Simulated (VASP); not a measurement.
Runs of VASP 6.6.1 on Al15CoN16 (a cell with a defect). The cell holds a defect, 32 atoms: a = 6.220 Å, b = 6.220 Å, c = 9.960 Å, α = 90.00°, β = 90.00°, γ = 120.00°. 

```tsv
task	level	U	fixed moment (μB)	cell	k mesh	mesh quality	moment (μB)	largest force (eV/Å)
single point	PBEsol+U	Co d U = 6 eV	2	as given	3 × 3 × 2	coarse	2.00	(b)
single point	PBEsol+U	Co d U = 4 eV	2	as given	4 × 4 × 2	not flagged	2.00	0.11
single point	PBEsol+U	Co d U = 4 eV	-	as given	3 × 3 × 2	not flagged	4.00	0.53
relaxation of the atoms	PBEsol+U	Co d U = 4 eV	2	atoms relaxed from: atoms moved at random, drawn with an rms of 0.05 Å	3 × 3 × 2	coarse	2.00	0.03
single point	PBEsol	-	2	as given	3 × 3 × 2	coarse	2.00	(a)
```

Alike in all rows: potentials or basis VASP PAW PBE potentials, release 64 (Co, Al, N); spin collinear, ferromagnetic start; cutoff (eV) 450; smearing gaussian 0.03 eV.

Task: Fill in the values left out.

Result: (a) 0.46; (b) 0.30.

Caveats: some runs use coarse meshes; the PAW data sets were made with another functional, which shifts forces and pressure a little; the total moment is fixed, so each spin has its own Fermi level (some runs).

Wall time of the runs with 32 atoms in the input: PBEsol single point, 6.1 min; PBEsol+U single point (3 runs), 4.9 to 12 min each; PBEsol+U relaxation, 42 min. They ran on 4 MPI ranks of Intel Xeon Platinum 8488C (Sapphire Rapids). Launch command: `mpirun -np 4 vasp_std > vasp.out`. This isn't a like-for-like benchmark. The hosts were shared, so the times are rough.
